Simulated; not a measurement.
Space group Pm-3m (No. 221). a = 3.020 Å, b = 3.020 Å, c = 3.020 Å, α = 90.00°, β = 90.00°, γ = 90.00°
| atom | site | symmetry | x | y | z |
| --- | --- | --- | --- | --- | --- |
| Ga | 1a | m-3m | 0.0000 | 0.0000 | 0.0000 |
| Ir | 1b | m-3m | 0.5000 | 0.5000 | 0.5000 |

Equation of state of this GaIr structure (not necessarily the ground state), with shape and atoms relaxed at each volume where symmetry leaves them free. It has no gap at any of these volumes. These are results of DFT PBEsol, scalar-relativistic, plane waves, PAW, not measurements.

Plane waves to 420 eV, a k mesh through Γ of 14×14×14 on the computed 2-atom cell and Gaussian smearing (0.10 eV); no spin polarisation.

```
V (Å³/atom) E − E(largest V) (meV/atom) P (GPa)
     12.939                         8.80    17.62
     13.352                       -23.85     8.03
     13.765                       -33.83    -0.01
     14.178                       -24.83    -6.72
     14.591                         0.00   -12.31
```

Question: Fit a third-order Birch–Murnaghan equation to E(V).

Answer: V0 = 13.76 Å³/atom, B0 = 245 GPa, B0' = 5.0.

Spin-orbit coupling is left out, which matters for the bands of heavy elements.

Wall time of the runs with 2 atoms in the input, where recorded: PBEsol single point (4 runs), 3 to 3.6 s each; PBEsol cell relaxation, 21 s. They ran on one thread of Arm Neoverse V1. Each time covers all that its run computed. The hosts were shared, so the times are rough. The program was a development build.
